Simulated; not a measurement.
# TlI under strains and displacements

Method: DFT PBE, scalar-relativistic, plane waves, PAW.

Plane waves to 420 eV, a k mesh through Γ of 6×6×6 on the computed 2-atom cell and Gaussian smearing (0.02 eV); no spin polarisation.

Reference cell:

```yaml
crystal:
  lattice:
    - [4.19800, 0.00000, 0.00000]
    - [0.00000, 4.19800, 0.00000]
    - [0.00000, 0.00000, 4.19800]
  atoms:
    - { symbol: Tl, position: [0.00000, 0.00000, 0.00000] }
    - { symbol: I, position: [0.50000, 0.50000, 0.50000] }
```

Each variant moves atoms of this cell by the vectors given, if any (Å), and then applies a symmetric strain (tensor components, Cartesian axes). The reference cell isn't relaxed at this level. Energies are per atom at zero smearing, counted from the lowest variant. Pressure is positive in compression.

1. strain (xx yy zz yz xz xy, %) 1.54 1.54 1.54 0.00 0.00 0.00
2. strain (xx yy zz yz xz xy, %) -1.36 -1.36 -1.36 0.00 0.00 0.00
3. strain (xx yy zz yz xz xy, %) 1.64 1.64 1.64 0.00 0.00 0.00
4. strain (xx yy zz yz xz xy, %) 1.73 1.73 1.73 0.00 0.00 0.00
5. no strain; moves: I2 (0.000, 0.375, 0.000)
6. strain (xx yy zz yz xz xy, %) -1.58 -1.58 -1.58 -2.00 -2.00 2.00; moves: Tl1 (0.058, 0.058, -0.058); I2 (-0.058, -0.058, 0.058)
7. no strain; moves: Tl1 (0.045, 0.000, 0.000)
8. strain (xx yy zz yz xz xy, %) -1.14 -1.14 -1.14 0.00 0.00 0.00

```csv
variant,ΔE (meV/atom),P (GPa),largest force (eV/Å),gap on mesh (eV),space group
1,0.3,0.28,0.00,1.77,Pm-3m
2,24.0,2.24,0.00,1.46,Pm-3m
3,0.1,0.23,0.00,1.78,Pm-3m
4,0.0,0.19,0.00,1.78,Pm-3m
5,21.5,1.83,0.18,1.65,P4mm
6,35.9,2.74,0.07,1.39,R3m
7,8.3,1.22,0.01,1.62,P4mm
8,20.7,2.05,0.00,1.49,Pm-3m
```

Spin-orbit coupling is left out, which matters for the bands of heavy elements.

Run times: 8 timed runs behind this (PBE single point; inputs of 2 atoms) needed 2 to 7.9 s of wall time each (median 2.5 s), on one thread (processor not recorded). Launch command: `dft run input.yaml --threads 1 --pin off --max-ram 1331MiB --backend cpu --events-out ev --progress --plain --runs-dir out`. The program was a development build.
